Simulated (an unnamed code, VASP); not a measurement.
Two plane-wave programs on AlAu

```
Al Au
1.0
     3.22394    0.00000    0.00000
     0.00000    3.22394    0.00000
     0.00000    0.00000    3.22394
Al Au
1 1
Direct
  0.00000 0.00000 0.00000
  0.42246 0.50000 0.50000
```

Change from the starting cell: all Au atoms moved -0.250 Å, as atom 2 along Cartesian [1 0 0].

Alike in both runs: task single point; functional PBE; k mesh 14 × 14 × 14; occupations gaussian, width 0.15 eV; no spin polarisation.

|  | VASP | unnamed code |
| --- | --- | --- |
| version | VASP 6.6.1 | unnamed code |
| potentials or method | VASP PAW PBE potentials, release 64 (Al, Au) | scalar-relativistic, plane waves, PAW |
| plane-wave cutoff (eV) | 520 | 420 |
| valence electrons in the cell | 14 | 22 |

VASP gave:

- gap on the k mesh at the Fermi level (eV): none
- pressure (GPa): 1.6
- largest component of the traceless stress (GPa): 1.29
- rms of the force components (eV/Å): 0.262

Problem. Which values does the unnamed code return?

Solution. gap on the k mesh at the Fermi level (eV): none; pressure (GPa): 1.8; largest component of the traceless stress (GPa): 1.29; rms of the force components (eV/Å): 0.264.

Atom by atom the forces differ by 0.002 eV/Å (rms over components). A gap of «none» marks a metal or a gap that the smearing closes. The two sets of potentials don't hold the same shells in valence.

The runs have no spin-orbit coupling, so splittings on Au are missing.
